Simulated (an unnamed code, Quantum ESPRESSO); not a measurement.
MnRh and the pressure, program beside program

The cell as given:

```
Rh Mn
1.0
     3.04400    0.00000    0.00000
     0.00000    3.04400    0.00000
     0.00000    0.00000    3.04400
Rh Mn
1 1
Direct
  0.50000 0.50000 0.50000
  0.00000 0.00000 0.00000
```

Kept alike: task relaxation of cell and atoms; functional PBEsol; k mesh 9 × 9 × 9; occupations fermi-dirac, width 0.05 eV; collinear spin, ferromagnetic start. The mesh is that of the run's cell of 2 atoms. No spin-orbit coupling.

- A: unnamed code, all-electron LAPW, scalar-relativistic
- B: Quantum ESPRESSO, GBRV 1.5 PBEsol, cutoff 707 eV

```csv
pressure (GPa),A: largest site moment (μB),B: largest site moment (μB)
0,3.40,3.38
5,3.35,3.33
10,3.30,3.28
20,3.22,3.19
```

Magnetic runs hold the state that their start led to. Site moments count inside spheres or projectors that differ between programs. Values hold for each row's relaxed cell, which stops near the pressure aimed at. The runs follow the start's structure, whether or not it is the stable one at these pressures.

Task: How large is the effect of the pressure, and do the programs agree on it?

Result: From 0 to 20 GPa the largest site moment moves by -0.18 in A, -0.19 in B (μB). Row by row the programs differ by 0.02 to 0.03, and over this span the shifts, as printed, agree within about 5 %.

Wall-clock times with 2 atoms in the input: PBEsol cell relaxation in the unnamed code (4 runs), 42 to 52 s each on 2 threads of Arm Neoverse V2. The times give a sense of scale. The hosts were shared, so the times are rough. The unnamed code was a development build. The version of Quantum ESPRESSO was 7.5.
